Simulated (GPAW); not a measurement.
Runs of GPAW 26.7.0 on PtS. Symmetry: P4_2/mmc, No. 131, tetragonal system. The conventional cell has a = 3.494 Å, b = 3.494 Å, c = 6.116 Å, α = 90.00°, β = 90.00°, γ = 90.00°. Pt (site symmetry mmm) is surrounded by 4 S at 2.32 Å. Around S (site symmetry -4m2) lie 4 Pt at 2.32 Å. The cell comes from a database or a generator and needn't be the stable form of this composition.

```csv
task,level,potentials or basis,U,k mesh,cutoff (eV),smearing,maxiter,data set,response ecut,response k mesh,response bands,other keys,mesh quality,gap on the mesh (eV),pressure (GPa)
electron localisation function,LDA,"the program's PAW data sets (release 1.2.1) made for this functional, newer versions, pw",-,4 × 4 × 3,510,fermi-dirac 0.01 eV,150,S v3,-,-,-,-,coarse,0.31,-6.1
dielectric tensor,LDA+U,"PAW data sets generated in the run's folder for this functional, pw",Pt d U = 6.2 eV,6 × 6 × 3,500,fermi-dirac 0.05 eV,60,-,150 eV,7 × 7 × 4,70,"several, not listed",not flagged,1.80,-
single point,LDA+U,"PAW data sets generated in the run's folder for this functional, pw",Pt d U = 6.2 eV,6 × 6 × 3,500,fermi-dirac 0.05 eV,120,-,-,-,-,-,not flagged,1.80,(a)
optical spectrum,LDA+U,"PAW data sets generated in the run's folder for this functional, pw",Pt d U = 6.2 eV,6 × 6 × 3,500,fermi-dirac 0.001 eV,150,-,50 eV,9 × 9 × 6,54,-,not flagged,1.80,-
```

Alike in all rows: no spin polarisation; cell as given.

Problem. Fill in the values left out.

Solution. (a) -5.0.

Caveats: some runs use coarse meshes; spin-orbit coupling is left out, which moves the levels of the heavy elements; an odd mesh through Γ misses points on the zone boundary, where band edges often lie; the cutoff is short for stress and forces, so pressures can be off by a GPa or more (some runs); the long-wavelength limit can be off by several per cent where d states take part (some runs); response on these states lacks terms of the Hamiltonian (some runs); the dielectric constant isn't converged in the k mesh (some runs); independent-particle spectra lack excitons (some runs).

A k mesh can miss the band edges, and the runs leave out spin-orbit coupling on Pt.

Timing: 4 timed runs behind this (inputs of 4 atoms) took 26 s to 4.7 min of wall time each, on one thread of Arm Neoverse V1 or Arm Neoverse V2. Among them: LDA+U single point, 46 s. The hosts were shared with other jobs.
